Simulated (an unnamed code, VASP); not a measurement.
**Two plane-wave programs on NbH2**

Contents of INCAR:

```
PREC     = Accurate       # precision mode
ENCUT    = 600            # plane-wave cutoff, eV
EDIFF    = 1E-6           # SCF threshold, eV
ISMEAR   = 0              # smearing method
SIGMA    = 0.1            # smearing width, eV
LREAL    = F              # projectors in reciprocal space
LASPH    = T              # aspherical terms in the spheres
NELM     = 100            # most SCF steps
ALGO     = Fast           # electronic algorithm
ISIF     = 3              # what is computed and relaxed
LWAVE    = F              # write WAVECAR
LCHARG   = F              # write CHGCAR
GGA      = PE             # functional
IBRION   = 2              # ionic algorithm
NSW      = 90             # ionic steps
EDIFFG   = -0.02          # ionic threshold
```

KPOINTS

```
regular mesh
0
Gamma
  14 14 14
```

File POSCAR:

```
NbH2
1.0
    0.0000000000      2.2815000000      2.2815000000
    2.2815000000      0.0000000000      2.2815000000
    2.2815000000      2.2815000000      0.0000000000
Nb H
1 2
Direct
    0.0000000000      0.0000000000      0.0000000000
    0.2500000000      0.2500000000      0.2500000000
    0.7500000000      0.7500000000      0.7500000000
```

Input for the unnamed code:

```yaml
crystal:
  lattice:
    - [0.0, 2.2815, 2.2815]
    - [2.2815, 0.0, 2.2815]
    - [2.2815, 2.2815, 0.0]
  atoms:
    - { symbol: Nb, position: [0.0, 0.0, 0.0] }
    - { symbol: H, position: [0.25, 0.25, 0.25] }
    - { symbol: H, position: [0.75, 0.75, 0.75] }
basis:
  ecutwfc: 420
kpoints:
  mp_grid: { grid: [14, 14, 14] }
hamiltonian:
  xc: pbe
scf:
  occupations: { method: gaussian, width: 0.1 }
output:
  forces: true
  stress: true
  eigenvalues: true
  write_density: true
  write_potential: true
  elf: true
  volumetric_format: npy
relax:
  adjacent_minimum: "off"
  f_tol: 0.02
  max_steps: 70
  cell: { stress_tol: 0.1 }
```

Alike in both runs: task relaxation of cell and atoms; functional PBE; k mesh 14 × 14 × 14; occupations gaussian, width 0.1 eV; no spin polarisation.

|  | VASP | unnamed code |
| --- | --- | --- |
| version | VASP 6.6.1 | unnamed code |
| potentials or method | VASP PAW PBE potentials, release 64 (Nb_sv, H) | scalar-relativistic, plane waves, PAW |
| plane-wave cutoff (eV) | 600 | 420 |
| valence electrons in the cell | 15 | 15 |

```tsv
	VASP	unnamed code	unnamed code less VASP
gap on the k mesh at the Fermi level, each at its own relaxed structure (eV)	none	none	-
relaxed volume (Å³/atom)	7.87	7.90	+0.026
relaxed cell length with the largest relative difference (Å)	3.221	3.224	+0.0036
```

A gap of «none» marks a metal or a gap that the smearing closes.

Run times:

|  | unnamed code | VASP |
| --- | --- | --- |
| wall time | 6.4 s | not given |
| run on | 2 threads | 1 core |
| processor | Arm Neoverse V1 | Intel Xeon Platinum 8259CL (Skylake/Cascade Lake) |
| launch command | `dft run input.yaml --threads 2 --pin off --max-ram 5120MiB --backend cpu --events-out ev --progress --plain --runs-dir out` | `mpirun -np 1 vasp_std > vasp.out` |

Each time is that of a single run on a host shared with other jobs, which can slow it. The unnamed code's time covers its whole relaxation, of 4 steps. The unnamed code was a development build. These times show the scale of the cost.
